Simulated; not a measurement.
A 4-atom cell of Ba₂NCl (R-3m) from a materials database was relaxed with 3 functionals in a PAW code, cell and atoms free, the symmetry of the start kept (meshes: PBE 6×6×6, r2SCAN 6×6×6, PBEsol 6×6×6). No spin polarisation and no zero-point or thermal motion.

The r2SCAN result:
```
CELL_PARAMETERS angstrom
2.05157 1.18448 7.62339
-2.05157 1.18448 7.62339
0.00000 -2.36895 7.62339
ATOMIC_POSITIONS crystal
Ba 0.23104 0.23104 0.23104
Ba 0.76896 0.76896 0.76896
N 0.50000 0.50000 0.50000
Cl 0.00000 0.00000 0.00000
```

The symmetry is R-3m (No. 166, trigonal); conventional cell a = 4.103 Å, c = 22.870 Å, 27.79 Å³ an atom. Ba is surrounded by 3 N at 2.79 Å and 3 Cl at 3.33 Å; N is surrounded by 6 Ba at 2.79 Å; Cl is surrounded by 6 Ba at 3.33 Å.

Question: Order the functionals by the relaxed volume, smallest first.
A. PBE
B. r2SCAN
C. PBEsol

Answer: C (26.76 Å³/atom), B (27.79 Å³/atom), A (28.19 Å³/atom).

Question: What lattice does PBE give?

Answer: a = 4.123 Å, c = 22.978 Å; the volume differs by +1.4 % from r2SCAN's. Ba is surrounded by 3 N at 2.80 Å and 3 Cl at 3.35 Å; N is surrounded by 6 Ba at 2.80 Å; Cl is surrounded by 6 Ba at 3.35 Å.

Question: What lattice does PBEsol give?

Answer: a = 4.049 Å, c = 22.617 Å; the volume differs by -3.7 % from r2SCAN's. Ba is surrounded by 3 N at 2.76 Å and 3 Cl at 3.28 Å; N is surrounded by 6 Ba at 2.76 Å; Cl is surrounded by 6 Ba at 3.28 Å.

Question: Held at the r2SCAN cell, what mean stress does PBE find, and does its sign point to its own minimum?

Answer: Yes. PBE +0.63 GPa, and its relaxed volume is +1.4 % from r2SCAN's. Compression counts positive, so a positive stress asks for a larger cell.

Wall times with 4 atoms in the input: PBE band structure, 5.6 s; PBE relaxation, 11 s; PBEsol relaxation, 11 s; r2SCAN relaxation, 34 s. They ran on 2 threads of Arm Neoverse V2. Launch command: `dft run input.yaml --threads 2 --pin off --max-ram 2211MiB --backend cpu --events-out ev --progress --plain --runs-dir out`. This isn't a like-for-like benchmark. The hosts were shared, so the times are rough. The program was a development build.
